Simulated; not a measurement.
# CaO with Br replacing O, one structure, two calculations

Cell: a supercell of CaO (rock salt type, Fm-3m) built from a structure deposited in the COD, with the ions relaxed around the defect (PBE).

Space group Fm-3m (No. 225); a = 14.4390 Å.

```
site  Wyckoff  site symmetry       x       y       z
 Ca1      32f            .3m  0.3333  0.8333  0.8333
 Ca2      24e           4m.m  0.5000  0.0000  0.8163
 Ca6      48h           m.m2  0.8329  0.1671  0.0000
Ca27       4a           m-3m  0.0000  0.5000  0.5000
  Br       4b           m-3m  0.5000  0.0000  0.0000
 O29      48i           m.m2  0.6669  0.1669  0.0000
 O32      32f            .3m  0.8338  0.1662  0.1662
 O42      24e           4m.m  0.0000  0.5000  0.3367
```

One atom of each set is listed; the run and its k-mesh use a cell of 54 atoms with edges of 10.21, 10.21, 10.21 Å.

First run. Level of theory: DFT, PBE, plane waves and PAW, scalar-relativistic, 420 eV cutoff, Γ-centred 2×2×2 k-points, Fermi–Dirac smearing 0.01 eV, cell charge +1.

```csv
site,V_zz (10²¹ V/m²),η
Ca2,-0.97,0.00
Ca6,0.70,0.23
Br,0.00,–
O29,0.40,0.18
O32,-0.074,0.00
O42,-1.35,0.00
```

Second run. The same atoms and settings, except that the functional is r2SCAN and the cutoff is 500 eV.

**Question.** Given the first result, estimate the second.

**Answer.** 

```json
{"site": "Ca2", "V_zz": "-1.07", "η": "0.00", "change of V_zz": "-0.10"}
{"site": "Ca6", "V_zz": "0.74", "η": "0.18", "change of V_zz": "+0.04"}
{"site": "Br", "V_zz": "0.00", "η": "–", "change of V_zz": "0.00"}
{"site": "O29", "V_zz": "0.41", "η": "0.15", "change of V_zz": "+0.01"}
{"site": "O32", "V_zz": "-0.070", "η": "0.00", "change of V_zz": "0.00"}
{"site": "O42", "V_zz": "-1.45", "η": "0.00", "change of V_zz": "-0.10"}
```

The largest change of V_zz is on O42, from -1.35 to -1.45. In per cent, |V_zz| changes by +5 to +10 on Ca, +8 on O (all sites that start above 0.5). Other sites with |V_zz| of 0.02 or less aren't listed.

The defect repeats with the cell of 54 atoms, so it feels its images: sites between two images don't show the values beside a lone defect, and zeros or small values of η there can come from the images' arrangement. The relaxation keeps the site symmetry m-3m of the start, so the impurity can't leave its site; a start off the site could end lower. A uniform background compensates the cell's charge.
For the first run: The cell keeps the host's lattice, where the PBE pressure is 6 GPa (in a charged cell this depends on the convention for the mean potential).

Of two timed runs behind this (inputs of 54 atoms), the shorter took 2.7 min of wall time and the longer 3.3 min, on one thread of Arm Neoverse V1. Launch command: `dft run input.yaml --threads 1 --pin off --max-ram 3072MiB --backend cpu --events-out ev --progress --plain --runs-dir out`. The machines were shared, so the times are rough. The program was a development build.
